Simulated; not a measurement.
Rh under changes of volume

One of the cells (13.671 Å³/atom); the others are scaled copies at fixed shape and fractional positions:

```xyz
1
Lattice="0.0000 1.8979 1.8979 1.8979 0.0000 1.8979 1.8979 1.8979 0.0000" Properties=species:S:1:pos:R:3 pbc="T T T"
Rh    0.0000    0.0000    0.0000
```

```yaml
Program: an electronic-structure code
Functional: r2SCAN
Potentials_or_basis: all-electron LAPW, scalar-relativistic
Cutoff: 278 eV (chosen from the basis error)
Basis_error_allowed: 0.001 eV/atom
k_mesh: 12 × 12 × 12
Occupations: fermi-dirac, width 0.05 eV
Spin: no spin polarisation
```

```csv
volume (Å³/atom),energy over the lowest point (meV/atom),pressure (GPa)
12.851,?,?
13.125,23.96,13.9
13.398,6.43,7.0
13.671,0.00,0.9
13.945,3.37,-4.5
14.218,15.43,-9.3
14.492,35.14,-13.5
```

Q: What does the run at 12.851 Å³/atom give?

A: Energy over the lowest point 54.03 meV/atom; pressure 21.7 GPa.

Worked out: A Birch-Murnaghan fit of order 3 (a polynomial in V^(-2/3)) to the other rows has its minimum at 13.71 Å³/atom with B0 = V·E''(V) = 283 GPa and B' = 5.3. It gives 54.22 meV/atom at 12.851 Å³/atom, against the run's 54.03, and -dE/dV = 21.7 GPa, against 21.7.

Energies are extrapolated to zero smearing.

Time and hardware: 7 timed runs behind this (r2SCAN single point) needed 12 s of wall time each, on one thread of Arm Neoverse N1. Launch command: `dft run input.yaml --threads 1 --pin off --max-ram 3072MiB --backend cpu --events-out ev --progress --plain --runs-dir out`. The hosts were shared with other jobs. The program was a development build.
